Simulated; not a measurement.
## Two states of SrCu2O3

```xyz
6
Lattice="1.9663 5.7835 0.0000 1.9663 -5.7835 0.0000 0.0000 0.0000 -3.4938" Properties=species:S:1:pos:R:3 pbc="T T T"
O     1.9663    0.0000    0.0000
Cu    1.9663   -1.9178    0.0000
Cu    1.9663    1.9178    0.0000
O     1.9663   -3.8183    0.0000
O     1.9663    3.8183    0.0000
Sr    0.0000    0.0000   -1.7469
```

Level: r2SCAN, with U_eff = 4.47 eV on Cu d (all-electron-ortho-atomic projectors); 500 eV; 5×5×5 Γ-centred mesh; fermi-dirac occupations (width 0.1 eV); the program, fixed geometry.

State A: Cu2 up, Cu3 down (collinear spin). State B: Cu2 up, Cu3 up (collinear spin).

Task: Which state is lower, and how do they differ?

Result: State A is lower by 9.7 meV an atom at zero smearing; in free energy at this smearing B lies +7.8 meV an atom from A. So small a gap isn't resolved on this mesh where a state is a metal.

| state | free energy (meV/atom) | largest moment in a small sphere (μB) | net moment (μB/cell) | gap on mesh (eV) | pressure (GPa) | largest force (eV/Å) |
| --- | --- | --- | --- | --- | --- | --- |
| A | 0.0 | 0.68 | 0.00 | 0.75 | 1.1 | 0.16 |
| B | 7.8 | 0.65 | 1.83 | metal | 1.2 | 0.11 |

Origin: a database entry at a rescaled volume. Caveats: the k mesh is coarse if the cell is a metal.

Timing: of two timed runs behind this (inputs of 6 atoms), the shorter took 80 s of wall time and the longer 2.2 min, on one thread (processor not recorded). The program was a development build.
